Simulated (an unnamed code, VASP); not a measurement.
Two plane-wave programs on Si3N4

```
Si N
1.0
     7.76600    0.00000    0.00000
    -3.88300    6.72555    0.00000
     0.00000    0.00000    5.62970
Si N
12 16
Direct
  0.07810 0.50710 0.67640
  0.49290 0.57100 0.67640
  0.42900 0.92190 0.67640
  0.50710 0.07810 0.17640
  0.57100 0.49290 0.17640
  0.92190 0.42900 0.17640
  0.25300 0.16790 0.46000
  0.83210 0.08510 0.46000
  0.91490 0.74700 0.46000
  0.16790 0.25300 0.96000
  0.08510 0.83210 0.96000
  0.74700 0.91490 0.96000
  0.00000 0.00000 0.50000
  0.00000 0.00000 0.00000
  0.33333 0.66667 0.63000
  0.66667 0.33333 0.13000
  0.65300 0.61150 0.45250
  0.38850 0.04150 0.45250
  0.95850 0.34700 0.45250
  0.61150 0.65300 0.95250
  0.04150 0.38850 0.95250
  0.34700 0.95850 0.95250
  0.31600 0.31910 0.72050
  0.68090 0.99690 0.72050
  0.00310 0.68400 0.72050
  0.31910 0.31600 0.22050
  0.99690 0.68090 0.22050
  0.68400 0.00310 0.22050
```

Alike in both runs: task relaxation of the atoms; functional PBE; k mesh 4 × 4 × 5; occupations fermi-dirac, width 0.02 eV; no spin polarisation.

|  | VASP | unnamed code |
| --- | --- | --- |
| version | VASP 6.6.1 | unnamed code |
| potentials or method | VASP PAW PBE potentials, release 64 (Si, N) | plane-wave PAW, scalar-relativistic |
| plane-wave cutoff (eV) | 520 | 420 |
| valence electrons in the cell | 128 | 128 |

|  | VASP | unnamed code | unnamed code less VASP |
| --- | --- | --- | --- |
| gap on the k mesh at the Fermi level, each at its own relaxed structure (eV) | 4.69 | 4.69 | +0.003 |
| energy change over the relaxation (meV/atom) | -35 | -35 | +0.1 |

The unnamed code warned: «stress_scf_threshold_loose».

Caveats: an odd mesh through Γ misses points on the zone boundary, where band edges often lie.

Time and hardware:

|  | VASP | unnamed code |
| --- | --- | --- |
| wall time | not given | 191 s |
| run on | 1 core | 1 thread |
| processor | Intel Xeon Platinum 8259CL (Skylake/Cascade Lake) | Arm Neoverse V1 |
| launch command | `mpirun -np 1 vasp_std > vasp.out` | `dft run input.yaml --threads 1 --pin off --max-ram 2560MiB --backend cpu --events-out ev --progress --plain --runs-dir out` |

Each time is that of a single run on a shared host, so it is rough. The unnamed code's time covers its whole relaxation, of 5 steps. The unnamed code was a development build. These times show the scale of the cost.
